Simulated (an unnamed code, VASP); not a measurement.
## RbBr: VASP beside the unnamed code

```xyz
2
Lattice="4.1261 0.0000 0.0000 0.0000 4.1261 0.0000 0.0000 0.0000 4.1261" Properties=species:S:1:pos:R:3 pbc="T T T"
Rb    0.0000    0.0000    0.0000
Br    2.0630    2.0630    2.0630
```

The cell comes from a database or a generator and needn't be the stable form of this composition.

Alike in both runs: functional r2SCAN; k mesh 6 × 6 × 6; occupations gaussian, width 0.02 eV; no spin polarisation.

The unnamed code relaxed the structure, and its values are those at the end. VASP's run is a single point on that final structure, the one shown.

|  | VASP | unnamed code |
| --- | --- | --- |
| version | VASP 6.6.1 | unnamed code |
| potentials or method | VASP PAW PBE potentials, release 64 (Rb_sv, Br) | scalar-relativistic, plane waves, PAW |
| plane-wave cutoff (eV) | 520 | 500 |
| valence electrons in the cell | 16 | 16 |

|  | VASP | unnamed code | unnamed code less VASP |
| --- | --- | --- | --- |
| gap on the k mesh at the Fermi level (eV) | 4.83 | 4.83 | -0.003 |
| least direct gap on the mesh (eV) | 4.99 | 4.98 | -0.003 |
| pressure (GPa) | 0.0 | 0.0 | -0.02 |

Caveats: the PAW data sets were made with another functional, which shifts forces and pressure a little (VASP). A k mesh can miss the band edges. r2SCAN opens gaps a little over a GGA but as a rule still falls short of measured ones.
